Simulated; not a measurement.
**SrPb: the effect of functional**

SrPb:

```
CELL_PARAMETERS angstrom
2.50900 -6.11500 0.00000
2.50900 6.11500 0.00000
0.00000 0.00000 4.64800
ATOMIC_POSITIONS crystal
Pb 0.42200 0.57800 0.25000
Pb 0.57800 0.42200 0.75000
Sr 0.13200 0.86800 0.25000
Sr 0.86800 0.13200 0.75000
```

Alike in all runs:

```yaml
Program: an electronic-structure code
Task: band structure
Potentials_or_basis: all-electron LAPW, scalar-relativistic
Cutoff: 209 eV
Basis_error_allowed: 0.002 eV/atom
k_mesh: 6 × 6 × 6
Occupations: fermi-dirac, width 0.05 eV
Spin: no spin polarisation
```

Task: One run gave: pressure 0.3 GPa; largest force 0.61 eV/Å. Which functional did it use?
A. PBEsol
B. LDA
C. r2SCAN

Result: A.

```tsv
functional	pressure (GPa)	largest force (eV/Å)
PBEsol	0.3	0.61
LDA	-1.1	0.54
r2SCAN	1.4	0.68
```

Not every run made on this cell is shown here.

Timing: 3 timed runs behind this (inputs of 4 atoms) took 3 to 4 min of wall time each, on 2 threads of Intel Xeon at 2.5 GHz (Skylake/Cascade Lake). The hosts were shared, and the program was a development build.
